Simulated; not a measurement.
**E(M) for ZrTi (P-6m2)**

```
Zr Ti
1.0
     3.10899    0.00000    0.00000
    -1.55450    2.69247    0.00000
     0.00000    0.00000    4.92047
Zr Ti
1 1
Direct
  0.00000 0.00000 0.00000
  0.33333 0.66667 0.50000
```

The geometry is a structure from the Materials Project, held fixed and not relaxed.

Settings: LDA, 12×12×7 k mesh, Fermi–Dirac smearing of 0.1 eV. PAW means the program on its default frozen-core files; LAPW is all-electron LAPW. Site moments are integrated in spheres about the atoms, whose radii differ between the methods. Start moments of the first PAW run (μB): Zr1 1, Ti2 1.

The total moment M of the cell is held by giving each spin its own Fermi level. Half their difference over μB is the field that would hold M, so μB·B = dF/dM. Energies count from each method's free run. The held moment starts spread evenly over Zr1, Ti2.

**Question.** Does the cell keep a net moment when the moments are free, and how does its energy change with a held moment?

**Answer.** The free run has no net moment (M = 0.00 μB). 
```json
{"M (μB/cell)": "0.00", "ΔF PAW (meV/cell)": "0.0", "ΔF LAPW (meV/cell)": "–", "B, PAW (T)": "–", "largest site moment, PAW (μB)": "0.00", "pressure, PAW (GPa)": "-7.5"}
{"M (μB/cell)": "0.10", "ΔF PAW (meV/cell)": "+1.3", "ΔF LAPW (meV/cell)": "+1.3", "B, PAW (T)": "+448", "largest site moment, PAW (μB)": "0.05", "pressure, PAW (GPa)": "-7.5"}
{"M (μB/cell)": "0.30", "ΔF PAW (meV/cell)": "+11.8", "ΔF LAPW (meV/cell)": "+11.8", "B, PAW (T)": "+1367", "largest site moment, PAW (μB)": "0.15", "pressure, PAW (GPa)": "-7.4"}
{"M (μB/cell)": "0.60", "ΔF PAW (meV/cell)": "+47.0", "ΔF LAPW (meV/cell)": "+47.0", "B, PAW (T)": "+2637", "largest site moment, PAW (μB)": "0.31", "pressure, PAW (GPa)": "-7.2"}
{"M (μB/cell)": "1.00", "ΔF PAW (meV/cell)": "+122.2", "ΔF LAPW (meV/cell)": "–", "B, PAW (T)": "+3767", "largest site moment, PAW (μB)": "0.53", "pressure, PAW (GPa)": "-6.7"}
{"M (μB/cell)": "1.60", "ΔF PAW (meV/cell)": "+274.1", "ΔF LAPW (meV/cell)": "+274.3", "B, PAW (T)": "+4953", "largest site moment, PAW (μB)": "0.86", "pressure, PAW (GPa)": "-5.7"}
{"M (μB/cell)": "2.40", "ΔF PAW (meV/cell)": "+543.1", "ΔF LAPW (meV/cell)": "+543.4", "B, PAW (T)": "+6741", "largest site moment, PAW (μB)": "1.24", "pressure, PAW (GPa)": "-4.0"}
```

**Question.** The unpolarised density of states at the Fermi level, averaged over the smearing, is 2.26 states/eV per cell. What Stoner enhancement follows from the smallest held moment?

**Answer.** S = M/(μB·B·N) = 0.10/(0.0260 eV × 2.26/eV) ≈ 1.7, so I·N/2 ≈ 0.41; the Stoner criterion for ferromagnetism asks for 1. On this mesh S is a rough figure.

**Question.** Check μB·B = dF/dM between M = 1.60 and 2.40 μB with the PAW numbers.

**Answer.** ΔF/ΔM = +268.9 meV / 0.80 = +336.2 meV per μB, which is +5808 T with μB = 0.05788 meV/T. The mean of the two holding fields is +5847 T. The slope equals the mean of B over the step, so the two agree where B(M) is nearly straight between its ends, and here they lie within a tenth of each other.

Separate runs put a uniform field on the spins (g = 2):

```csv
field (T),M PAW (μB/cell),M LAPW (μB/cell)
200,0.045,0.045
1000,0.221,0.221
3000,0.708,0.707
```

The PAW files were made with PBE; the program remakes their cores once for the run's functional and then keeps them frozen. The runs typed with the search for lower states off end where their start leads. These are results for the start and cell typed. The real compound can order otherwise, in a larger cell, or not at all, since semilocal functionals at zero temperature often overstate magnetism.

Time and hardware: 21 timed runs behind this (inputs of 2 atoms) took 5.5 to 85 s of wall time each (median 24 s), on one thread of Arm Neoverse V1. Launch command: `dft run input.yaml --threads 1 --pin off --max-ram 3072MiB --backend cpu --events-out ev --progress --plain --runs-dir out`. The hosts were shared, and the program was a development build.
